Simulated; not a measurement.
# Quadrupolar parameters in In3GaN4

The cell is a Materials Project structure (computed, not necessarily an observed phase), atoms as given.

```cif
data_In3GaN4
_symmetry_space_group_name_H-M 'P6_3mc'
_symmetry_Int_Tables_number 186
_cell_length_a 6.9715
_cell_length_b 6.9715
_cell_length_c 5.6681
_cell_angle_alpha 90.000
_cell_angle_beta 90.000
_cell_angle_gamma 120.000
loop_
_atom_site_label
_atom_site_type_symbol
_atom_site_symmetry_multiplicity
_atom_site_Wyckoff_symbol
_atom_site_fract_x
_atom_site_fract_y
_atom_site_fract_z
In In 6 c 0.1696 0.8304 0.4991
Ga Ga 2 b 0.6667 0.3333 0.4994
N9 N 6 c 0.1770 0.8230 0.8858
N12 N 2 b 0.6667 0.3333 0.8461
```

One atom of each set is listed.

Computed with an electronic-structure code: DFT, r2SCAN, plane waves and PAW, scalar-relativistic, 500 eV cutoff, Γ-centred 6×6×6 k-points, Fermi–Dirac smearing 0.05 eV.

V_zz is the principal component of the electric field gradient with the largest magnitude, η = (V_xx − V_yy)/V_zz and C_Q = eQV_zz/h.

¹¹⁵In: I = 9/2, Q = 772.0 mb; ⁶⁹Ga: I = 3/2, Q = 171.0 mb; ¹⁴N: I = 1, Q = 20.44 mb. Q values from Pyykkö, Mol. Phys. 116, 1328 (2018).

```tsv
site	atoms	first shell	V_xx, V_yy, V_zz (10²¹ V/m²)	η	C_Q (MHz)
In	6	4 N at 2.16–2.19 Å	-1.62, -2.09, 3.72	0.13	69.4
Ga	2	4 N at 1.97–2.00 Å	0.37, 0.37, -0.73	0.00	-3.02
N9	6	1 Ga at 2.00 Å, 3 In at 2.19 Å	-0.22, -0.61, 0.83	0.47	0.408
N12	2	1 Ga at 1.97 Å, 3 In at 2.16 Å	-0.47, -0.47, 0.94	0.00	0.466
```

An axis of threefold or higher order runs through Ga and N12, so V_zz lies along it and η is zero.

At this cell the principal stresses reach 5 GPa in size with r2SCAN, which can matter for small gradients. Without spin–orbit coupling (the program notes it for In) the gradients can shift by some per cent, and by up to a factor of two, as the program warns. With a gap of 0.3 eV under a smearing of 0.05 eV the band edges are partly filled, so small gradients can hang on the smearing and the k-mesh.

The run took 2.9 min of wall time (2.9 min of CPU time) and 1.2 GiB at its peak, on 1 thread of Arm Neoverse V1 (aarch64; 8 cores open to the job, memory cap 2.5 GiB, no GPU), a shared host with a load of 0.6 a core.
